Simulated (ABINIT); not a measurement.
# TiP (P6_3/mmc) in ABINIT: settings compared

One crystal, TiP, is run at these levels: PBEsol, LDA; tasks: single point, relaxation of cell and atoms.

All numbers are computed with ABINIT 10.8.3 (patched build); they aren't measurements. Logs are shortened: lines on timing, memory, paths and dates and some standing lists are left out, and cuts for length are marked. The log counts tension as positive stress, the text compression.

### Step 1. Starting point

The structure is hexagonal, space group P6_3/mmc (No. 194). Conventional cell: a = 4.234 Å, b = 4.234 Å, c = 4.871 Å, α = 90.00°, β = 90.00°, γ = 120.00°. Ti (site symmetry -6m2) has 5 P at 2.44 Å as nearest neighbours. P (site symmetry -6m2) has 5 Ti at 2.44 Å as nearest neighbours.

The cell comes from a database or a generator and needn't be the stable form of this composition.

### Step 2. Single point, PBEsol

run.abi reads:

```
pp_dirpath "./"
pseudos "Ti.upf, P.upf"

acell 3*1.0
rprim
     8.0009306494     0.0000000000     0.0000000000
    -4.0004653246     6.9290091963     0.0000000000
     0.0000000000     0.0000000000     9.2047123339
ntypat 2
znucl 22 15
natom 4
typat 1 1 2 2
xred
     0.3333333333     0.6666666667     0.2500000000
     0.6666666667     0.3333333333     0.7500000000
     0.6666666667     0.3333333333     0.2500000000
     0.3333333333     0.6666666667     0.7500000000

ecut 42.0

kptopt 1
ngkpt 5 5 4
nshiftk 1
shiftk 0.0 0.0 0.0

ixc -116133

nband 21
occopt 3
tsmear 0.05 eV

nstep 100
tolvrs 1.0e-10

iomode 3
prtwf 0
prtden 0
prteig 0
prtebands 0
enunit 2
prtvol 2
```

Potentials or basis: PseudoDojo NC SR PBEsol v0.4 stringent.

The run is started by

```
$ abinit run.abi > log 2>&1
```

run.abo:

```text
.Version 10.8.3 of ABINIT
 Symmetries : space group P6_3/m m c (#194); Bravais hP (primitive hexag.)
================================================================================
 Values of the parameters that define the memory need of the present run
     intxc =       0    ionmov =       0      iscf =       7    lmnmax =       6
     lnmax =       6     mgfft =      54  mpssoang =       3    mqgrid =    3001
     natom =       4  nloc_mem =       1    nspden =       1   nspinor =       1
    nsppol =       1      nsym =      24    n1xccc =    2501    ntypat =       2
    occopt =       3   xclevel =       2
       mpw =        6650          nfft =      124416          nkpt =          15
================================================================================
================================================================================

--------------------------------------------------------------------------------
------------- Echo of variables that govern the present computation ------------
--------------------------------------------------------------------------------
 -outvars: echo values of preprocessed input variables --------
            acell      1.0000000000E+00  1.0000000000E+00  1.0000000000E+00 Bohr
              amu      4.78800000E+01  3.09737620E+01
             ecut      4.20000000E+01 Hartree
           enunit           2
              ixc     -116133
         kptrlatt        5    0    0      0    5    0      0    0    4
          kptrlen      3.68188493E+01
            natom           4
            nband          21
            ngfft          48      48      54
             nkpt          15
            nstep         100
             nsym          24
           ntypat           2
           occopt           3
           prtden           0
        prtebands           0
           prteig           0
           prtvol           2
            prtwf           0
            rprim      8.0009306494E+00  0.0000000000E+00  0.0000000000E+00
                      -4.0004653246E+00  6.9290091963E+00  0.0000000000E+00
                       0.0000000000E+00  0.0000000000E+00  9.2047123339E+00
          spgroup         194
           tolvrs      1.00000000E-10
           tsmear      1.83746611E-03 Hartree
            typat      1  1  2  2
           xangst      3.5278640226E-11  2.4444491722E+00  1.2177309992E+00
                       2.1169550814E+00  1.2222245861E+00  3.6531929975E+00
                       2.1169550814E+00  1.2222245861E+00  1.2177309992E+00
                       3.5278640226E-11  2.4444491722E+00  3.6531929975E+00
            xcart      6.6666968122E-11  4.6193394642E+00  2.3011780835E+00
                       4.0004653247E+00  2.3096697321E+00  6.9035342504E+00
                       4.0004653247E+00  2.3096697321E+00  2.3011780835E+00
                       6.6666968122E-11  4.6193394642E+00  6.9035342504E+00
             xred      3.3333333333E-01  6.6666666667E-01  2.5000000000E-01
                       6.6666666667E-01  3.3333333333E-01  7.5000000000E-01
                       6.6666666667E-01  3.3333333333E-01  2.5000000000E-01
                       3.3333333333E-01  6.6666666667E-01  7.5000000000E-01
            znucl       22.00000   15.00000

================================================================================

 chkinp: Checking input parameters for consistency.

================================================================================
== DATASET  1 ==================================================================

--- !DatasetInfo
iteration_state: {dtset: 1, }
dimensions: {natom: 4, nkpt: 15, mband: 21, nsppol: 1, nspinor: 1, nspden: 1, mpw: 6650, }
cutoff_energies: {ecut:  42.0, pawecutdg:  -1.0, }
electrons: {nelect:   3.40000000E+01, charge:   0.00000000E+00, occopt:   3.00000000E+00, tsmear:   1.83746611E-03, }
meta: {optdriver: 0, ionmov: 0, optcell: 0, iscf: 7, paral_kgb: 0, }
...

 Real(R)+Recip(G) space primitive vectors, cartesian coordinates (Bohr,Bohr^-1):
 R(1)=  8.0009306  0.0000000  0.0000000  G(1)=  0.1249855  0.0721604  0.0000000
 R(2)= -4.0004653  6.9290092  0.0000000  G(2)=  0.0000000  0.1443208  0.0000000
 R(3)=  0.0000000  0.0000000  9.2047123  G(3)=  0.0000000  0.0000000  0.1086400
 Unit cell volume ucvol=  5.1029565E+02 bohr^3
[... 216 lines left out ...]
   2.00000    2.00000    2.00000    2.00000    2.00000    2.00000    2.00000    2.00000
   2.00000    2.00000    2.00000    2.00000    2.00000    2.00000    2.00000    1.99998
   1.99998    1.47094    0.00001    0.00000    0.00000
 kpt#   2, nband= 21, wtk=  0.06000, kpt=  0.2000  0.0000  0.0000 (reduced coord)
  -1.82697   -1.82646   -0.96082   -0.96079   -0.96046   -0.95933   -0.95900   -0.95713
  -0.16382   -0.09684    0.12158    0.12790    0.14144    0.15562    0.18030    0.21553
   0.23905    0.27765    0.30969    0.32292    0.32667
      occupation numbers for kpt#   2
   2.00000    2.00000    2.00000    2.00000    2.00000    2.00000    2.00000    2.00000
   2.00000    2.00000    2.00000    2.00000    2.00000    2.00000    2.00000    2.00000
   2.00000    0.01157    0.00000    0.00000    0.00000
 kpt#   3, nband= 21, wtk=  0.06000, kpt=  0.4000  0.0000  0.0000 (reduced coord)
[... 88 lines left out ...]
  -1.82670   -1.82670   -0.96136   -0.96136   -0.96002   -0.96002   -0.95782   -0.95782
  -0.11125   -0.11125    0.08315    0.08315    0.14469    0.14469    0.16665    0.16665
   0.28093    0.28093    0.30625    0.30625    0.33953
      occupation numbers for kpt#  14
   2.00000    2.00000    2.00000    2.00000    2.00000    2.00000    2.00000    2.00000
   2.00000    2.00000    2.00000    2.00000    2.00000    2.00000    2.00000    2.00000
   0.00194    0.00194    0.00000    0.00000    0.00000
 kpt#  15, nband= 21, wtk=  0.06000, kpt=  0.4000  0.2000  0.5000 (reduced coord)
  -1.82670   -1.82670   -0.96167   -0.96167   -0.96011   -0.96011   -0.95760   -0.95760
  -0.10377   -0.10377    0.07499    0.07499    0.13972    0.13972    0.17419    0.17419
   0.26298    0.26298    0.31017    0.31017    0.33532
      occupation numbers for kpt#  15
   2.00000    2.00000    2.00000    2.00000    2.00000    2.00000    2.00000    2.00000
   2.00000    2.00000    2.00000    2.00000    2.00000    2.00000    2.00000    2.00000
   1.88894    1.88894    0.00000    0.00000    0.00000
 Fermi (or HOMO) energy (eV) =   7.29776   Average Vxc (eV)= -10.42513
 Eigenvalues (   eV  ) for nkpt=  15  k points:
 kpt#   1, nband= 21, wtk=  0.01000, kpt=  0.0000  0.0000  0.0000 (reduced coord)
 -49.71615  -49.69934  -26.14499  -26.14153  -26.14153  -26.09687  -26.09687  -26.03612
  -4.73424   -2.61386    3.14692    3.83325    3.83325    4.45216    4.45216    6.71051
   6.71051    7.24663    7.88870    8.60794    8.60794
 kpt#   2, nband= 21, wtk=  0.06000, kpt=  0.2000  0.0000  0.0000 (reduced coord)
 -49.71452  -49.70054  -26.14521  -26.14436  -26.13549  -26.10478  -26.09560  -26.04489
  -4.45765   -2.63528    3.30830    3.48044    3.84883    4.23462    4.90624    5.86498
   6.50481    7.55511    8.42722    8.78710    8.88914
 kpt#   3, nband= 21, wtk=  0.06000, kpt=  0.4000  0.0000  0.0000 (reduced coord)
 -49.71090  -49.70346  -26.15070  -26.14834  -26.11812  -26.11366  -26.09401  -26.06553
  -3.83626   -2.84341    2.81655    3.78710    3.96872    4.46115    4.77490    5.85026
   6.23544    7.30883    8.29371    8.33576    8.71809
 kpt#   4, nband= 21, wtk=  0.06000, kpt=  0.2000  0.2000  0.0000 (reduced coord)
 -49.71178  -49.70272  -26.15287  -26.14366  -26.11905  -26.11574  -26.09486  -26.06037
  -3.99203   -2.76651    3.16465    3.63145    3.63209    4.44131    5.13384    5.59825
   6.09475    7.39077    8.40967    8.48576    8.80219
 kpt#   5, nband= 21, wtk=  0.06000, kpt=  0.4000  0.2000  0.0000 (reduced coord)
[... 28 lines left out ...]
 -49.70744  -49.70744  -26.14255  -26.14255  -26.12037  -26.12037  -26.07654  -26.07654
  -3.32551   -3.32551    2.76126    2.76126    3.99195    3.99195    4.20581    4.20581
   8.27824    8.27824    8.28792    8.28792    9.69305
 kpt#  13, nband= 21, wtk=  0.06000, kpt=  0.4000  0.0000  0.5000 (reduced coord)
 -49.70708  -49.70708  -26.16480  -26.16480  -26.12234  -26.12234  -26.06196  -26.06196
  -2.94745   -2.94745    2.06299    2.06299    4.27957    4.27957    4.37570    4.37570
   7.65457    7.65457    8.08130    8.08130    9.14123
 kpt#  14, nband= 21, wtk=  0.06000, kpt=  0.2000  0.2000  0.5000 (reduced coord)
 -49.70715  -49.70715  -26.16004  -26.16004  -26.12347  -26.12347  -26.06374  -26.06374
  -3.02727   -3.02727    2.26269    2.26269    3.93713    3.93713    4.53474    4.53474
   7.64459    7.64459    8.33357    8.33357    9.23895
 kpt#  15, nband= 21, wtk=  0.06000, kpt=  0.4000  0.2000  0.5000 (reduced coord)
 -49.70697  -49.70697  -26.16851  -26.16851  -26.12589  -26.12589  -26.05767  -26.05767
  -2.82366   -2.82366    2.04060    2.04060    3.80198    3.80198    4.74006    4.74006
   7.15607    7.15607    8.44021    8.44021    9.12455
 Total charge density [el/Bohr^3]
)     Maximum=    1.3434E+00  at reduced coord.    0.6667    0.3333    0.8148
)Next maximum=    1.3434E+00  at reduced coord.    0.6667    0.3333    0.6852
)     Minimum=    1.6294E-03  at reduced coord.    0.6667    0.3333    0.2407
)Next minimum=    1.6294E-03  at reduced coord.    0.6667    0.3333    0.2593
   Integrated=    3.4000E+01

--- !EnergyTerms
iteration_state     : {dtset: 1, }
comment             : Components of total free energy in Hartree
kinetic             :  5.21326830370686E+01
hartree             :  3.49994641316469E+01
xc                  : -2.14340673557651E+01
Ewald energy        : -8.59562353982638E+01
psp_core            :  2.94248236742866E+00
local_psp           : -1.18230069088232E+02
non_local_psp       :  2.96835334903099E+00
internal            : -1.32577388957086E+02
'-kT*entropy'       : -2.01306661012739E-03
total_energy        : -1.32579402023696E+02
total_energy_eV     : -3.60766931672798E+03
band_energy         : -1.70632226425535E+01
...

 Cartesian components of stress tensor (hartree/bohr^3)
  sigma(1 1)=  1.15348381E-04  sigma(3 2)=  0.00000000E+00
  sigma(2 2)=  1.15348381E-04  sigma(3 1)=  0.00000000E+00
  sigma(3 3)=  1.26688931E-04  sigma(2 1)= -8.48828998E-14

-Cartesian components of stress tensor (GPa)         [Pressure= -3.5049E+00 GPa]
- sigma(1 1)=  3.39366652E+00  sigma(3 2)=  0.00000000E+00
- sigma(2 2)=  3.39366652E+00  sigma(3 1)=  0.00000000E+00
- sigma(3 3)=  3.72731703E+00  sigma(2 1)= -2.49734113E-09

== END DATASET(S) ==============================================================
================================================================================

 -outvars: echo values of variables after computation  --------
            acell      1.0000000000E+00  1.0000000000E+00  1.0000000000E+00 Bohr
           etotal     -1.3257940202E+02
            fcart     -1.6827075131E-28 -4.8575581783E-28 -0.0000000000E+00
                       3.7019565289E-28  4.4689535240E-28 -0.0000000000E+00
                      -3.0288735236E-28 -9.7151163563E-29 -0.0000000000E+00
                       1.0096245079E-28  1.3601162899E-28 -0.0000000000E+00
            rprim      8.0009306494E+00  0.0000000000E+00  0.0000000000E+00
                      -4.0004653246E+00  6.9290091963E+00  0.0000000000E+00
                       0.0000000000E+00  0.0000000000E+00  9.2047123339E+00
           strten      1.1534838061E-04  1.1534838060E-04  1.2668893083E-04
                       0.0000000000E+00  0.0000000000E+00 -8.4882899753E-14
           xangst      3.5278640226E-11  2.4444491722E+00  1.2177309992E+00
                       2.1169550814E+00  1.2222245861E+00  3.6531929975E+00
                       2.1169550814E+00  1.2222245861E+00  1.2177309992E+00
                       3.5278640226E-11  2.4444491722E+00  3.6531929975E+00
             xred      3.3333333333E-01  6.6666666667E-01  2.5000000000E-01
                       6.6666666667E-01  3.3333333333E-01  7.5000000000E-01
                       6.6666666667E-01  3.3333333333E-01  2.5000000000E-01
                       3.3333333333E-01  6.6666666667E-01  7.5000000000E-01
 Calculation completed.
```

It took 3 min on 1 thread of Arm Neoverse V2, shared host; peak memory 0.12 GiB.

What came out:

| Item | Value |
| --- | --- |
| Free energy | -3607.6693 eV |
| Pressure | -3.5 GPa |
| Band gap on the k mesh | none (metal or under the smearing width) |
| Valence electrons inside the program's atomic spheres | Ti 9.55; P 2.87 |

### Step 3. Relaxation of cell and atoms, LDA

run.abi reads:

```
# Pseudopotentials
pp_dirpath "./"
pseudos "Ti.upf, P.upf"

# Structure
acell 4.2339101657 4.2339101656 4.870924 Angstrom
rprim
     1.0000000000     0.0000000000     0.0000000000
    -0.5000000000     0.8660254038     0.0000000000
     0.0000000000     0.0000000000     1.0000000000
ntypat 2
znucl 22 15
natom 4
typat 1 1 2 2
chkprim 0
chksymtnons 0
tolsym 1.0e-6
xred
            1/3            2/3            1/4
            2/3            1/3            3/4
            2/3            1/3            1/4
            1/3            2/3            3/4

# Plane-wave basis
ecut 42.0
ecutsm 0.5

# k points
kptopt 1
ngkpt 5 5 4
nshiftk 1
shiftk 0.0 0.0 0.0

# Exchange and correlation
ixc 7

# Bands and occupations
nband 21
occopt 3
tsmear 0.00183747

# SCF cycle
nstep 80
tolvrs 1.0e-12

# Output
iomode 3
prteig 0
prtebands 0
prtwf 0
prtden 0

# Relaxation
ionmov 2
optcell 2
ntime 50
tolmxf 2.0e-5
dilatmx 1.08
```

Potentials or basis: PseudoDojo NC SR LDA v0.4.1 standard.

The run is started by

```
$ mpirun --bind-to none -np 4 abinit run.abi > log 2>&1
```

run.abo:

```text
.Version 10.8.3 of ABINIT
 Symmetries : space group P6_3/m m c (#194); Bravais hP (primitive hexag.)
================================================================================
 Values of the parameters that define the memory need of the present run
     intxc =       0    ionmov =       2      iscf =       7    lmnmax =       6
     lnmax =       6     mgfft =      60  mpssoang =       3    mqgrid =    3001
     natom =       4  nloc_mem =       1    nspden =       1   nspinor =       1
    nsppol =       1      nsym =      24    n1xccc =    2501    ntypat =       2
    occopt =       3   xclevel =       1
       mpw =        8406          nfft =      174960          nkpt =          15
================================================================================
================================================================================

--------------------------------------------------------------------------------
------------- Echo of variables that govern the present computation ------------
--------------------------------------------------------------------------------
 -outvars: echo values of preprocessed input variables --------
            acell      8.0009306549E+00  8.0009306547E+00  9.2047123401E+00 Bohr
              amu      4.78800000E+01  3.09737620E+01
          chkprim           0
      chksymtnons           0
          dilatmx      1.08000000E+00
             ecut      4.20000000E+01 Hartree
           ecutsm      5.00000000E-01 Hartree
           ionmov           2
              ixc           7
[... 1167 lines left out ...]
total_energy        : -1.32740704844666E+02
total_energy_eV     : -3.61205859009197E+03
band_energy         : -1.63336463165791E+01
...

 Cartesian components of stress tensor (hartree/bohr^3)
  sigma(1 1)= -1.78096461E-09  sigma(3 2)=  0.00000000E+00
  sigma(2 2)= -1.78089187E-09  sigma(3 1)=  0.00000000E+00
  sigma(3 3)=  1.05059395E-08  sigma(2 1)= -8.77784085E-14

-Cartesian components of stress tensor (GPa)         [Pressure= -6.8101E-05 GPa]
- sigma(1 1)= -5.23977879E-05  sigma(3 2)=  0.00000000E+00
- sigma(2 2)= -5.23956477E-05  sigma(3 1)=  0.00000000E+00
- sigma(3 3)=  3.09095410E-04  sigma(2 1)= -2.58252994E-09

== END DATASET(S) ==============================================================
================================================================================

 -outvars: echo values of variables after computation  --------
            acell      7.8416859231E+00  7.8416859231E+00  9.0267876546E+00 Bohr
           etotal     -1.3274070484E+02
            fcart     -1.8885669322E-28 -2.2897657161E-27 -0.0000000000E+00
                       1.8885669322E-28  2.1311672249E-27 -0.0000000000E+00
                       3.7771338645E-28  5.9474434179E-29 -0.0000000000E+00
                      -3.7771338645E-28  9.9124056979E-29 -0.0000000000E+00
            rprim      1.0000000000E+00  0.0000000000E+00  0.0000000000E+00
                      -4.9999999999E-01  8.6602540379E-01  0.0000000000E+00
                       0.0000000000E+00  0.0000000000E+00  1.0000000000E+00
           strten     -1.7809646128E-09 -1.7808918689E-09  1.0505939461E-08
                       0.0000000000E+00  0.0000000000E+00 -8.7778408509E-14
           xangst      3.2669881216E-11  2.3957966271E+00  1.1941925778E+00
                       2.0748207414E+00  1.1978983136E+00  3.5825777334E+00
                       2.0748207414E+00  1.1978983136E+00  1.1941925778E+00
                       3.2669881216E-11  2.3957966271E+00  3.5825777334E+00
             xred      3.3333333333E-01  6.6666666667E-01  2.5000000000E-01
                       6.6666666667E-01  3.3333333333E-01  7.5000000000E-01
                       6.6666666667E-01  3.3333333333E-01  2.5000000000E-01
                       3.3333333333E-01  6.6666666667E-01  7.5000000000E-01
 Calculation completed.
```

Wall time 3.3 min (4 MPI ranks of AMD EPYC 9R45 (Zen 5), shared host); peak memory 0.44 GiB.

Results:

```
Free energy                            : -3612.0586 eV
Relaxed volume                         : 17.81 Å³/atom
Relaxed cell                           : a = 4.150 Å, b = 4.150 Å, c = 4.777 Å, α = 90.00°, β = 90.00°, γ = 120.00°
Space group after relaxing (to 0.05 Å) : P6_3/mmc (No. 194)
Energy gained by relaxing              : 22.5 meV/atom
Ionic steps                            : 8
Pressure after relaxing                : 0.0 GPa
Band gap on the k mesh                 : none (metal or under the smearing width)
```

The path:
| step | energy change (eV) | largest force (eV/Å) | pressure (GPa) | volume (Å³) |
| --- | --- | --- | --- | --- |
| 1 | 0.0000 | 0.0000 | -6.26 | 75.62 |
| 2 | -0.0482 | 0.0000 | -4.40 | 74.18 |
| 3 | -0.0893 | 0.0000 | 0.32 | 71.07 |
| 4 | -0.0897 | 0.0000 | -0.03 | 71.27 |
| 5 | -0.0899 | 0.0000 | -0.07 | 71.29 |
| 6 | -0.0899 | 0.0000 | -0.03 | 71.25 |
| 7 | -0.0899 | 0.0000 | 0.00 | 71.24 |
| 8 | -0.0899 | 0.0000 | 0.00 | 71.23 |

Final structure:
```yaml
crystal:
  lattice:
    - [4.14964, 0.00000, 0.00000]
    - [-2.07482, 3.59369, 0.00000]
    - [0.00000, 0.00000, 4.77677]
  atoms:
    - { symbol: Ti, position: [0.33333, 0.66667, 0.25000] }
    - { symbol: Ti, position: [0.66667, 0.33333, 0.75000] }
    - { symbol: P, position: [0.66667, 0.33333, 0.25000] }
    - { symbol: P, position: [0.33333, 0.66667, 0.75000] }
```
